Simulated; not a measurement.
Polymorphs of Al₂Cu

The calculation used an electronic-structure code, DFT PBE, scalar-relativistic, plane waves, PAW. All cells share a 420 eV cutoff and Γ-centred k meshes spaced at most 0.3 Å⁻¹ (0.19 for metals, 2π included).

All energies are static (0 K, no zero-point motion). Larger cells and other orderings weren't all tried, so the list isn't exhaustive. The k mesh leaves about 4 meV/atom of noise in metals. No run is spin-polarised.

```csv
#,started from,space group,atoms,V (Å³/atom),ΔE (meV/atom),gap on mesh (eV)
1,database cell,Fm-3m (No. 225),3,16.1,0,0.00
2,database cell,I4/mcm (No. 140),6,14.9,23,0.00
3,"sites of a reported MgGa2 cell, changed",P6_3/mmc (No. 194),6,14.8,82,0.00
4,database cell,P4/mmm (No. 123),3,16.3,156,0.00
5,sites of a reported Li2Pt cell,P6/mmm (No. 191),3,15.7,378,0.00
6,anatase type,I4_1/amd (No. 141),6,21.2,456,0.00
```

The lowest structure: Space group Fm-3m (No. 225), cubic, a = 5.783 Å. Al has 4 Cu at 2.50 Å and 6 Al at 2.89 Å; around Cu lie 8 Al at 2.50 Å. Its energy against the elements is -0.18 eV/atom. The zero of energy is the lowest elemental structures computed at the same level; no fitted shifts are applied.

```
Al Cu
1.0
     0.00000    2.89170    2.89170
     2.89170    0.00000    2.89170
     2.89170    2.89170    0.00000
Al Cu
2 1
Direct
  0.25000 0.25000 0.25000
  0.75000 0.75000 0.75000
  0.50000 0.50000 0.50000
```

The second: Space group I4/mcm (No. 140), tetragonal, a = 6.052 Å, c = 4.884 Å. Around Al lie 4 Cu at 2.58 Å, 1 Al at 2.72 Å, 2 Al at 2.90 Å and 8 Al at 3.11–3.22 Å; Cu has 2 Cu at 2.44 Å and 8 Al at 2.58 Å.

Problem. Which structure would take over first under pressure, if all were incompressible?

Solution. Number 2, I4/mcm (No. 140), has the least ΔE/ΔV: 23 meV/atom over 16.12 − 14.91 Å³/atom, about 3 GPa. This crude estimate ignores compression.

Run times: 15 of the runs behind this took 1.9 s to 4.2 min of wall time each (median 45 s), on 1 to 4 threads of various AMD EPYC, Arm Neoverse and Intel Xeon processors (where recorded). Some hosts were shared, so the times are rough. The program was a development build.
